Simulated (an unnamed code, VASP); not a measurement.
TiH: VASP beside the unnamed code

File INCAR:

```
PREC = Accurate ; ENCUT = 520
EDIFF = 1E-7 ; ISMEAR = -1
SIGMA = 0.05 ; LREAL = F
LASPH = T ; NELM = 80
ALGO = Normal ; ISIF = 2
LWAVE = F ; LCHARG = F
GGA = PE ; NBANDS = 21
```

File KPOINTS:

```
regular mesh
0
Gamma
  11 11 5
```

File POSCAR:

```
TiH
1.0
    2.8966389045      0.0000000000      0.0000000000
   -1.4483194522      2.5085628768      0.0000000000
    0.0000000000      0.0000000000      5.2981512675
Ti H
2 2
Direct
    0.0000000000      0.0000000000      0.5000000000
    0.0000000000      0.0000000000      0.0000000000
    0.3333333333      0.6666666667      0.2500000000
    0.6666666667      0.3333333333      0.7500000000
```

File input.yaml:

```yaml
crystal:
  lattice:
    - [2.8966389045, 0.0, 0.0]
    - [-1.4483194522, 2.5085628768, 0.0]
    - [0.0, 0.0, 5.2981512675]
  atoms:
    - { symbol: Ti, position: [0.0, 0.0, 0.5] }
    - { symbol: Ti, position: [0.0, 0.0, 0.0] }
    - { symbol: H, position: [0.3333333333, 0.6666666667, 0.25] }
    - { symbol: H, position: [0.6666666667, 0.3333333333, 0.75] }
hamiltonian:
  xc: pbe
  pseudopotentials: { kind: paw }
kpoints:
  mp_grid: { grid: [11, 11, 5] }
scf:
  occupations: { method: fermi_dirac, width: 0.05 }
output:
  forces: true
  stress: true
  eigenvalues: true
```

Change from the starting cell: volume scaled by 1.02.

Alike in both runs: task single point; functional PBE; k mesh 11 × 11 × 5; occupations fermi-dirac, width 0.05 eV; no spin polarisation.

```csv
,VASP,unnamed code
version,VASP 6.6.1,unnamed code
potentials or method,"VASP PAW PBE potentials, release 64 (Ti_sv, H)",unnamed-code PAW
plane-wave cutoff (eV),520,420
valence electrons in the cell,26,26
```

The unnamed code gave:

```
gap on the k mesh at the Fermi level (eV)       : none
pressure (GPa)                                  : -2.5
largest component of the traceless stress (GPa) : 1.51
```

Question: What did VASP give for the same quantities?

Answer: gap on the k mesh at the Fermi level (eV): none; pressure (GPa): -2.7; largest component of the traceless stress (GPa): 1.57.

A gap of «none» marks a metal or a gap that the smearing closes. The functional is the same, so the differences come from potentials, cutoffs and numerics.

Time and hardware:

|  | VASP | unnamed code |
| --- | --- | --- |
| wall time | not given | 1.9 s |
| run on | 1 core | 2 threads |
| processor | Intel Xeon Platinum 8259CL (Skylake/Cascade Lake) | Intel Xeon at 2.5 GHz (Skylake/Cascade Lake) |
| launch command | `mpirun -np 1 vasp_std > vasp.out` | `dft run input.yaml --threads 2 --pin off --max-ram 5120MiB --backend cpu --events-out ev --progress --plain --runs-dir out` |

Each time is that of a single run on a host shared with other jobs, which can slow it. A time includes anything else that the run computed. The unnamed code was a development build. These times show the scale of the cost.
